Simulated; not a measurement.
**ZnNi: frozen-core PAW against all-electron methods**

```xyz
2
Lattice="2.9083 0.0000 0.0000 0.0000 2.9083 0.0000 0.0000 0.0000 2.9083" Properties=species:S:1:pos:R:3 pbc="T T T"
Zn    1.4542    1.4542    1.4542
Ni    0.0000    0.0000    0.0000
```

Atoms are numbered in the order listed.

The cell comes from COD entry 1523806, which wasn't checked; take it as a given geometry. It is an old determination, and later ones may differ.

All numbers are computed: DFT, PBE, PAW with the program's default frozen-core files, fully relativistic files with spin-orbit coupling; DFT, PBE, all-electron LAPW, Dirac equation with spin-orbit coupling.

For PAW: a Γ-centred 13×13×13 k mesh, Fermi–Dirac smearing of 0.05 eV, cutoff 420 eV, spin-polarised from start moments Ni2 1.5 μB, magnetisation along z, ending with a spin moment of 0.00 μB in the cell. LAPW targets a basis error of 0.5 meV/atom. The runs share mesh, smearing and spin set-up. Plane-wave (PAW) pressures include the program's estimate of the Pulay term.

Stress and pressure are positive in compression.

```tsv
method	moment of the cell (μB)	site moments (μB)	symmetry operations kept	pressure (GPa)
PAW	0.00	–	8	-2.52
LAPW	0.00	–	8	-2.53
```

(1) Can the differences be read as the error of the PAW files?

Answers

(1) Yes, as far as these numbers show: moments and symmetry agree, so the runs reached one state, and PAW's pressure is off by +0.01 GPa.

Of two timed runs behind this (inputs of 2 atoms), the shorter took 57 s of wall time and the longer 8.1 min, on one thread (processor not recorded). The program was a development build.
